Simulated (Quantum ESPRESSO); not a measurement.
CaPd under changes of volume

One of the cells (21.542 Å³/atom); the others are scaled copies at fixed shape and fractional positions:

```
Pd Ca
1.0
     3.50569    0.00000    0.00000
     0.00000    3.50569    0.00000
     0.00000    0.00000    3.50569
Pd Ca
1 1
Cartesian
  1.7528 1.7528 1.7528
  0.0000 0.0000 0.0000
```

The cell comes from a database or a generator and needn't be the stable form of this composition.

| Property | Result |
| --- | --- |
| Program | Quantum ESPRESSO 7.5 |
| Functional | PBE |
| Potentials or basis | SSSP 1.3 efficiency PBE |
| Cutoff | 816 eV |
| Density cutoff | 5987 eV |
| k mesh | 8 × 8 × 8 |
| Occupations | fermi-dirac, width 0.05 eV |
| Spin | no spin polarisation |

```csv
volume (Å³/atom),energy over the lowest point (meV/atom),pressure (GPa)
20.250,?,?
20.680,20.41,4.5
21.111,10.02,3.1
21.542,3.39,1.7
21.973,0.16,0.5
22.404,0.00,-0.5
22.835,2.60,-1.5
```

**Question.** What does the run at 20.250 Å³/atom give?

**Answer.** Energy over the lowest point 34.97 meV/atom; pressure 6.2 GPa.

Worked out: A Birch-Murnaghan fit of order 3 (a polynomial in V^(-2/3)) to the other rows has its minimum at 22.21 Å³/atom with B0 = V·E''(V) = 55 GPa and B' = 4.3. It gives 34.94 meV/atom at 20.250 Å³/atom, against the run's 34.97, and -dE/dV = 6.2 GPa, against 6.2.

Energies are extrapolated to zero smearing.

Timing: 7 timed runs behind this (PBE single point; inputs of 2 atoms) took 28 to 32 s of wall time each (median 30 s), on one thread of Arm Neoverse V1. Launch command: `OMP_NUM_THREADS=1 pw.x -in pw.in > pw.out`. The hosts were shared, so the times are rough.
